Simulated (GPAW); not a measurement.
Co in GPAW: the effect of target pressure

Crystal: Co.

```xyz
6
Lattice="0.0000 3.2174 3.2174 3.2174 0.0000 3.2174 3.2174 3.2174 0.0000" Properties=species:S:1:pos:R:3 pbc="T T T"
Co    0.8043    0.8043    0.8043
Co    0.8043    2.4130    2.4130
Co    2.4130    0.8043    2.4130
Co    2.4130    2.4130    0.8043
Co    3.2174    3.2174    3.2174
Co    4.8261    4.8261    4.8261
```

This isn't the form of Co at room conditions, which is hcp.

Alike in all runs:

```yaml
Program: GPAW 26.7.0
Task: relaxation of cell and atoms
Functional: PBEsol
Potentials_or_basis: PAW data sets generated in the run's folder for this functional
Cutoff: 600 eV
Basis: pw
k_mesh: 5 × 5 × 5
Occupations: fermi-dirac, width 0.05 eV
Spin: collinear spin, ferromagnetic start
Starting_moments: "[2.0, 2.0, 2.0, 2.0, 2.0, 2.0] μB"
```

Each run relaxes the cell or the atoms first.

```csv
target pressure,target pressure,relaxed volume (Å³/atom),moment (μB)
0 GPa,-,11.07,10.57
2 GPa,2 GPa,10.98,10.51
5 GPa,5 GPa,?,?
10 GPa,10 GPa,10.60,10.21
20 GPa,20 GPa,10.22,9.72
30 GPa,30 GPa,9.86,8.93
```

Question: What does the run with target pressure 5 GPa give?

Answer: Relaxed volume 10.83 Å³/atom; moment 10.40 μB.

Worked out: In Murnaghan's law V^(-B') rises as a straight line in P. The other rows fit best with B' = 2.8, V0 = 11.07 Å³/atom and B0 = 220 GPa, which gives 10.83 Å³/atom at 5 GPa, against the run's 10.83. A parabola through the other rows of the moment, of slope -0.0325 μB per GPa there, gives 10.42 μB, against the run's 10.40.

Caveats: each step starts from the last one's moments, so a moment once lost doesn't come back; the real-space grid changes only in steps as the cell moves.

Time and hardware: 6 timed runs behind this (PBEsol cell relaxation; inputs of 6 atoms) took 3.4 to 5.5 min of wall time each (median 4 min), on one thread of Arm Neoverse V2. The hosts were shared with other jobs, which can slow a run.
